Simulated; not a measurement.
**Cs₂ZrF₆, a database entry at a rescaled volume**

```xyz
9
Lattice="3.2362 5.6053 0.0000 -3.2362 5.6053 0.0000 0.0000 0.0000 5.0588" Properties=species:S:1:pos:R:3 pbc="T T T"
Zr    0.0000    0.0000    0.0000
F    -1.6828    4.7085    1.0016
F     0.0000    1.7937    1.0016
F     1.6828    4.7085    1.0016
F     1.6828    6.5022    4.0572
F    -1.6828    6.5022    4.0572
F     0.0000    9.4169    4.0572
Cs   -0.0003    3.7371    3.5007
Cs    0.0003    7.4736    1.5581
```

Level: PBE, no spin polarisation; 420 eV; 5×5×5 Γ-centred mesh; fermi-dirac occupations (width 0.1 eV); the program, fixed geometry.

**Question.** Where is the largest force?

**Answer.** The largest is on F3 (and as large on other atoms): 0.67 eV/Å, components (0.00, -0.62, 0.26). It makes 52° with the line to a nearest neighbour, Zr1 at 2.05 Å.

**Question.** Describe some of the short contacts.

**Answer.** Zr–F at 2.05 Å: least valence density 0.66 e/Å³ and ELF 0.18 there. Cs–F at 3.17 Å: least valence density 0.07 e/Å³ and ELF 0.03 there, a closed-shell (ionic or weak) contact. Both are smooth PAW fields, read partly inside the augmentation spheres.

**Question.** Is it stable against the elements?

**Answer.** -3.39 eV an atom against the elements' usual phases (free molecules for gases, crystals otherwise, with no correction for O₂ or N₂), so it is bound against them; other compounds may still compete. Relaxing would lower it.

**Question.** What is the band gap?

**Answer.** The gap is 6.17 eV, direct at the points sampled. A semilocal functional usually gives too small a gap.

Origin: a database entry at a rescaled volume.

Run time: the run behind this (9 atoms in its input) took 72 s of wall time on one thread (processor not recorded). The program was a development build.
